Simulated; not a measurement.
**CuCl: computed DOS**

```cif
data_structure
_symmetry_space_group_name_H-M 'P 1'
_symmetry_Int_Tables_number 1
_cell_length_a 3.9100
_cell_length_b 3.9100
_cell_length_c 6.4200
_cell_angle_alpha 90.000
_cell_angle_beta 90.000
_cell_angle_gamma 120.000
_cell_volume 85.00
loop_
_atom_site_label
_atom_site_type_symbol
_atom_site_fract_x
_atom_site_fract_y
_atom_site_fract_z
_atom_site_occupancy
Cu1 Cu 0.33333 0.66667 0.00000 1
Cu2 Cu 0.66667 0.33333 0.50000 1
Cl1 Cl 0.33333 0.66667 0.38500 1
Cl2 Cl 0.66667 0.33333 0.88500 1
```

The runs use the primitive cell with vectors (3.910, 0.000, 0.000), (-1.955, 3.386, 0.000), (0.000, 0.000, 6.420) Å, to which the k mesh refers.

The geometry is COD entry 9008865, unchecked; take it as a test cell.

Computed with DFT, PBEsol, all-electron LAPW, scalar-relativistic.

Numerical set-up: a Γ-centred 12×12×7 k mesh, Fermi–Dirac smearing of 0.03 eV, basis error target 0.5 meV/atom, no spin polarisation.

States per eV and cell, averaged over 0.4 eV, from -5.8 to 3.6 eV, with energies (bin centres) from the valence-band top; empty bins are left out. The partial columns, the largest 4 alone, are projections on Löwdin-orthogonalised atomic shells (those that the program's projection atoms carry: the occupied ones and, for some elements, an empty d or f shell; other empty shells have no column), summed over atoms of an element. Weights on diffuse s and p shells depend on that basis and aren't pure angular character.

| E (eV) | total | Cu 3d | Cl 3p | Cu 4s | Cl 3s |
| --- | --- | --- | --- | --- | --- |
| -5.7 | 3.41 | 0.21 | 2.64 | 0.50 | 0.04 |
| -5.3 | 4.17 | 0.36 | 3.62 | 0.12 | 0.01 |
| -4.9 | 11.94 | 1.71 | 10.05 | 0.06 | 0.00 |
| -4.5 | 4.77 | 0.76 | 3.96 | 0.01 | 0.00 |
| -1.7 | 2.23 | 2.19 | 0.01 | 0.01 | 0.00 |
| -1.3 | 23.87 | 23.30 | 0.22 | 0.09 | 0.05 |
| -0.9 | 12.57 | 11.41 | 0.86 | 0.04 | 0.11 |
| -0.5 | 10.08 | 8.32 | 1.54 | 0.07 | 0.04 |
| -0.1 | 1.25 | 0.96 | 0.27 | 0.01 | 0.00 |
| 0.7 | 0.06 | 0.00 | 0.01 | 0.04 | 0.01 |
| 1.1 | 0.14 | 0.01 | 0.02 | 0.09 | 0.02 |
| 1.5 | 0.24 | 0.01 | 0.04 | 0.16 | 0.04 |
| 1.9 | 0.38 | 0.01 | 0.06 | 0.26 | 0.05 |
| 2.3 | 0.59 | 0.01 | 0.09 | 0.40 | 0.06 |
| 2.7 | 1.10 | 0.01 | 0.16 | 0.71 | 0.09 |
| 3.1 | 1.95 | 0.02 | 0.26 | 1.14 | 0.10 |
| 3.5 | 1.96 | 0.02 | 0.27 | 1.09 | 0.06 |

Question: Which of the resolved shells contributes most in the top eV of the valence band?

Answer: Cu 3d, with 87 % of all states there; Cl 3p follows with 11 %.

Question: Where is the centre of the filled Cu 3d states between -14 eV and the top of the filled states?

Answer: -1.32 eV from the valence-band top.

Time and hardware: the run behind this (4 atoms in its input) took 4.1 min on one thread of Arm Neoverse V1, with a peak memory of 0.65 GiB. The command was `dft run input.yaml --threads 1 --pin off --max-ram 4096MiB --backend cpu --events-out ev --progress --plain --runs-dir out`. The host was shared with other jobs. The program was a development build.
